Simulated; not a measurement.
## NaNiO2: the effect of Hubbard term

Crystal: NaNiO2.

```xyz
4
Lattice="1.4726 0.8502 5.1728 -1.4726 0.8502 5.1728 0.0000 -1.7004 5.1728" Properties=species:S:1:pos:R:3 pbc="T T T"
Ni    0.0000    0.0000    0.0000
Na    0.0000    0.0000    7.7593
O     0.0000    0.0000   11.3446
O     0.0000    0.0000    4.1740
```

Measurements of this composition are mostly on another form, of space group No. 12.

Alike in all runs:

- Program: an electronic-structure code
- Task: projected density of states
- Functional: PBEsol
- Potentials or basis: built-in PAW
- Cutoff: 420 eV (not typed: the program's choice for these potentials)
- k mesh: 10 × 10 × 10
- Occupations: fermi-dirac, width 0.05 eV
- Spin: collinear spin, ferromagnetic start
- Starting moments: [1.0, 0.0, 0.0, 0.0] μB
- Hubbard projectors: ortho-atomic (the default)
- Double counting: fll (the default)

Problem. One run gave: pressure -1.2 GPa; largest force 0.31 eV/Å. Which Hubbard term did it use?
A. Ni d U = 1 eV
B. none
C. Ni d U = 6 eV
D. Ni d U = 8 eV
E. Ni d U = 5 eV

Solution. B.

```csv
Hubbard term,pressure (GPa),largest force (eV/Å)
none,-1.2,0.31
Ni d U = 1 eV,-0.8,0.25
Ni d U = 2 eV,-0.3,0.17
Ni d U = 3 eV,0.5,0.08
Ni d U = 5 eV,3.0,0.19
Ni d U = 6 eV,4.6,0.34
Ni d U = 8 eV,8.0,0.67
```

Caveats: a cell with one magnetic atom can't hold antiferromagnetic order, which such compounds often take; the PAW data sets come from PBE, with cores solved anew for the run's functional, which leaves a small shift of forces and pressure; the density of states is complete only up to the lowest level of the last band computed; the magnetic or orbital state may not be the lowest (some runs); semilocal functionals often make such compounds metallic where correlation or magnetic order opens a gap, which also shifts bond lengths (some runs).

Timing: 7 timed runs behind this (inputs of 4 atoms) took 45 s to 8.1 min of wall time each (median 54 s), on 2 threads of Arm Neoverse N1. Launch command: `dft run input.yaml --threads 2 --pin off --max-ram 5632MiB --backend cpu --events-out ev --progress --plain --runs-dir out`. The hosts were shared, so the times are rough. The program was a development build.
